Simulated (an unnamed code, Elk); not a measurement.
## Spin–orbit splittings in CaS

```
CELL_PARAMETERS angstrom
0.00000 2.84300 2.84300
2.84300 0.00000 2.84300
2.84300 2.84300 0.00000
ATOMIC_POSITIONS crystal
Ca 0.00000 0.00000 0.00000
S 0.50000 0.50000 0.50000
```

Atoms are numbered in the order listed.

The cell is COD entry 1011236, as deposited and not checked against the literature; nothing was relaxed. It is an old determination, and later ones may differ.

All numbers are computed: DFT, PBE, all-electron APW+lo, Dirac cores, scalar-relativistic bands (Elk 11.2.3 with local patches); DFT, PBE, all-electron APW+lo, Dirac cores, scalar-relativistic bands with second-variational spin-orbit coupling (Elk 11.2.3 with local patches).

Numerical set-up: a Γ-centred 8×8×8 k mesh, Fermi–Dirac smearing of 0.0272 eV, R·Kmax = 8 on the mean sphere radius, lmax = 10, no spin polarisation; local orbitals for empty d or f shells were added to the species files; the unnamed code's LAPW agrees with Elk's plain run of this crystal within 0.15 eV in the gap (where the two part, Elk's levels and gaps are left out).

Levels between -8 and 5 eV, each run counted from its own valence-band top. Scalar levels are listed once for both spins; with the coupling every spinor state is counted. Levels near the edges of the range can cross them.

Q: At Γ (0.000, 0.000, 0.000) the scalar-relativistic levels are 0.00 (×3), 4.16 (×3), 4.18, 4.77 (×2). What are they with spin–orbit coupling?

A: -0.09 (×2), 0.00 (×4), 4.13 (×4), 4.14 (×2), 4.15 (×2), 4.73 (×4).

Q: At L (0.500, 0.500, 0.500) the scalar-relativistic levels are -3.10, -1.16 (×2). What are they with spin–orbit coupling?

A: -3.13 (×2), -1.21 (×2), -1.17 (×2).

Q: Without the coupling the gap is 2.35 eV, indirect from Γ to X (0.5, 0, 0.5). And with it?

A: 2.32 eV, indirect from Γ to X (0.5, 0, 0.5).

Wall times with 2 atoms in the input: unnamed code, 6.9 s on one thread of Intel Xeon Platinum 8488C (Sapphire Rapids). Time covers all that its run computed. The hosts were shared with other jobs. The unnamed code was a development build.
